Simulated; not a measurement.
**LiBeH₃ — coordination and 7Li quadrupole coupling**

Cell: a computed structure from the Materials Project (it need not be an observed phase), atoms as given.

```cif
data_LiBeH3
_symmetry_space_group_name_H-M 'C2/c'
_symmetry_Int_Tables_number 15
_cell_length_a 8.6988
_cell_length_b 8.0077
_cell_length_c 4.6923
_cell_angle_alpha 90.000
_cell_angle_beta 109.171
_cell_angle_gamma 90.000
loop_
_atom_site_label
_atom_site_type_symbol
_atom_site_symmetry_multiplicity
_atom_site_Wyckoff_symbol
_atom_site_fract_x
_atom_site_fract_y
_atom_site_fract_z
Li1 Li 4 e 0.5000 0.5993 0.2500
Li2 Li 4 e 0.5000 0.7910 0.7500
Be Be 8 f 0.2855 0.9127 0.2608
H9 H 8 f 0.1141 0.9059 0.1607
H10 H 8 f 0.3610 0.7553 0.3416
H12 H 8 f 0.3560 0.9879 0.0413
```

One atom of each set is listed; the run and its k-mesh use a cell of 20 atoms with edges of 5.91, 5.91, 4.69 Å.

The numbers come from a DFT calculation (r2SCAN, plane waves and PAW, scalar-relativistic, 500 eV cutoff, Γ-centred 5×5×6 k-points, Fermi–Dirac smearing 0.02 eV).

Q(7Li) = -40.10 mb.

Q: Rank these Li sites by |C_Q|, smallest first.
A. Li1: 6 H at 1.86–1.96 Å
B. Li2: 6 H at 1.92–2.20 Å

A: A (0.023 MHz, η = 0.97), B (0.159 MHz, η = 0.45).

With these PAW files V_zz is typically within 2 to 3 % of all-electron values, but misses above 10 % occur on Li.

The run behind this (20 atoms in its input) took 43 s of wall time on one thread of Arm Neoverse V2. Launch command: `dft run input.yaml --threads 1 --pin off --max-ram 2560MiB --backend cpu --events-out ev --progress --plain --runs-dir out`. The host was shared, so the time is rough. The program was a development build.
